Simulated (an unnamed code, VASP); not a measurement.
**MgTe: VASP beside the unnamed code**

Contents of INCAR:

```
  ALGO = Normal
  EDIFF = 1E-6
  ENCUT = 520
  ISIF = 2
  ISMEAR = -1
  LASPH = T
  LCHARG = F
  LMIXTAU = T
  LREAL = F
  LWAVE = F
  METAGGA = R2SCAN
  NBANDS = 16
  NELM = 60
  PREC = Accurate
  SIGMA = 0.05
```

KPOINTS

```
k-points
0
Gamma
  7 7 4
```

Contents of POSCAR:

```
MgTe
1.0
    4.5200000000      0.0000000000      0.0000000000
   -2.2600000000      3.9144348251      0.0000000000
    0.0000000000      0.0000000000      7.3300000000
Te Mg
2 2
Direct
    0.6666666667      0.3333333333      0.8850000000
    0.3333333333      0.6666666667      0.3850000000
    0.6666666667      0.3333333333      0.5000000000
    0.3333333333      0.6666666667      0.0000000000
```

KPOINTS_OPT

```
path GMKGALHA,LM,KH
10
line-mode
reciprocal
 0.0000000000  0.0000000000  0.0000000000  G
 0.5000000000  0.0000000000  0.0000000000  M

 0.5000000000  0.0000000000  0.0000000000  M
 0.3333333333  0.3333333333  0.0000000000  K

 0.3333333333  0.3333333333  0.0000000000  K
 0.0000000000  0.0000000000  0.0000000000  G

 0.0000000000  0.0000000000  0.0000000000  G
 0.0000000000  0.0000000000  0.5000000000  A

 0.0000000000  0.0000000000  0.5000000000  A
 0.5000000000  0.0000000000  0.5000000000  L

 0.5000000000  0.0000000000  0.5000000000  L
 0.3333333333  0.3333333333  0.5000000000  H

 0.3333333333  0.3333333333  0.5000000000  H
 0.0000000000  0.0000000000  0.5000000000  A

 0.5000000000  0.0000000000  0.5000000000  L
 0.5000000000  0.0000000000  0.0000000000  M

 0.3333333333  0.3333333333  0.0000000000  K
 0.3333333333  0.3333333333  0.5000000000  H
```

Contents of input.yaml:

```yaml
crystal:
  lattice:
    - [4.52, 0.0, 0.0]
    - [-2.26, 3.9144348251, 0.0]
    - [0.0, 0.0, 7.33]
  atoms:
    - { symbol: Te, position: [0.6666666667, 0.3333333333, 0.885] }
    - { symbol: Te, position: [0.3333333333, 0.6666666667, 0.385] }
    - { symbol: Mg, position: [0.6666666667, 0.3333333333, 0.5] }
    - { symbol: Mg, position: [0.3333333333, 0.6666666667, 0.0] }
hamiltonian:
  xc: r2scan
  pseudopotentials: { kind: paw }
kpoints:
  mp_grid: { grid: [7, 7, 4] }
  band_path:
    path:
      - [[0.0, 0.0, 0.0], [0.5, 0.0, 0.0], [0.3333333333, 0.3333333333, 0.0], [0.0, 0.0, 0.0], [0.0, 0.0, 0.5], [0.5, 0.0, 0.5], [0.3333333333, 0.3333333333, 0.5], [0.0, 0.0, 0.5]]
      - [[0.5, 0.0, 0.5], [0.5, 0.0, 0.0]]
      - [[0.3333333333, 0.3333333333, 0.0], [0.3333333333, 0.3333333333, 0.5]]
    npoints: 14
scf:
  occupations: { method: fermi_dirac, width: 0.05 }
  n_extra_bands: 10
output:
  forces: true
  stress: true
  eigenvalues: true
  fatbands: false
  write_density: true
  write_potential: true
  elf: true
  volumetric_format: npy
```

Alike in both runs: task band structure; functional r2SCAN; k mesh 7 × 7 × 4; occupations fermi-dirac, width 0.05 eV; no spin polarisation.

|  | VASP | unnamed code |
| --- | --- | --- |
| version | VASP 6.6.1 | unnamed code |
| potentials or method | VASP PAW PBE potentials, release 64 (Te, Mg) | unnamed-code PAW |
| plane-wave cutoff (eV) | 520 | 500 |
| valence electrons in the cell | 16 | 52 |

|  | VASP | unnamed code | unnamed code less VASP |
| --- | --- | --- | --- |
| gap on the k mesh at the Fermi level (eV) | 3.26 | 3.27 | +0.016 |
| least direct gap on the mesh (eV) | 3.26 | 3.27 | +0.016 |
| gap along the band path (eV) | 3.26 | 3.27 | +0.016 |
| pressure (GPa) | 1.7 | 1.7 | +0.08 |
| largest component of the traceless stress (GPa) | 0.86 | 0.87 | +0.008 |
| rms of the force components (eV/Å) | 0.140 | 0.139 | -0.0009 |

Atom by atom the forces differ by 0.001 eV/Å (rms over components). The functional is the same, so the differences come from potentials, cutoffs and numerics. The two sets of potentials don't hold the same shells in valence.

Caveats: spin-orbit coupling is left out, which moves the levels of the heavy elements; the PAW data sets were made with another functional, which shifts forces and pressure a little (VASP); the PAW data sets come from PBE, with cores solved anew for the run's functional, which leaves a small shift of forces and pressure (unnamed code). r2SCAN opens gaps a little over a GGA but as a rule still falls short of measured ones.

Time and hardware:

|  | VASP | unnamed code |
| --- | --- | --- |
| wall time | not given | 35 s |
| run on | 1 core | 1 thread |
| processor | Intel Xeon Platinum 8488C (Sapphire Rapids) | Intel Xeon at 2.3 GHz |
| launch command | `mpirun -np 1 vasp_std > vasp.out` | `dft run input.yaml --threads 1 --pin off --max-ram 3584MiB --backend cpu --events-out ev --progress --plain --runs-dir out` |

Each run was timed once on a host shared with other jobs, which can slow it. A time includes anything else that the run computed. The unnamed code was a development build.
